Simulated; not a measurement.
## CuO (Tenorite) under changes of volume

One of the cells (10.135 Å³/atom); the others are scaled copies at fixed shape and fractional positions:

```
Cu O
1.0
     2.34185   -1.71130    0.00000
     2.34185    1.71130    0.00000
    -0.85003    0.00000    5.05787
Cu O
2 2
Direct
  0.50000 0.00000 0.50000
  0.00000 0.50000 0.00000
  0.41840 0.58160 0.75000
  0.58160 0.41840 0.25000
```

```yaml
Program: an electronic-structure code
Functional: PBE
Potentials_or_basis: all-electron LAPW, scalar-relativistic
Cutoff: 439 eV (chosen from the basis error)
Basis_error_allowed: 0.001 eV/atom
k_mesh: 10 × 10 × 5
Occupations: fermi-dirac, width 0.05 eV
Spin: no spin polarisation
```

```csv
volume (Å³/atom),energy over the lowest point (meV/atom),pressure (GPa),largest force (eV/Å)
9.527,50.99,19.1,0.045
9.730,30.09,14.1,0.123
9.932,15.14,9.7,0.194
10.135,5.50,5.7,0.259
10.338,?,?,?
10.540,0.00,-1.0,0.374
10.743,3.20,-3.9,0.424
```

What does the run at 10.338 Å³/atom give?

Energy over the lowest point 0.62 meV/atom; pressure 2.1 GPa; largest force 0.319 eV/Å.

Worked out: A Birch-Murnaghan fit of order 3 (a polynomial in V^(-2/3)) to the other rows has its minimum at 10.47 Å³/atom with B0 = V·E''(V) = 162 GPa and B' = 4.6 at fixed shape and positions, which overstates the stiffness. It gives 0.61 meV/atom at 10.338 Å³/atom, against the run's 0.62, and -dE/dV = 2.1 GPa, against 2.1.

Energies are extrapolated to zero smearing.

Caveats: the run has no spin polarisation.

Timing: 7 timed runs behind this (PBE single point; inputs of 4 atoms) needed 55 to 61 s of wall time each (median 58 s), on 2 threads of Arm Neoverse V1. Launch command: `dft run input.yaml --threads 2 --pin off --max-ram 6144MiB --backend cpu --events-out ev --progress --plain --runs-dir out`. The hosts were shared, and the program was a development build.
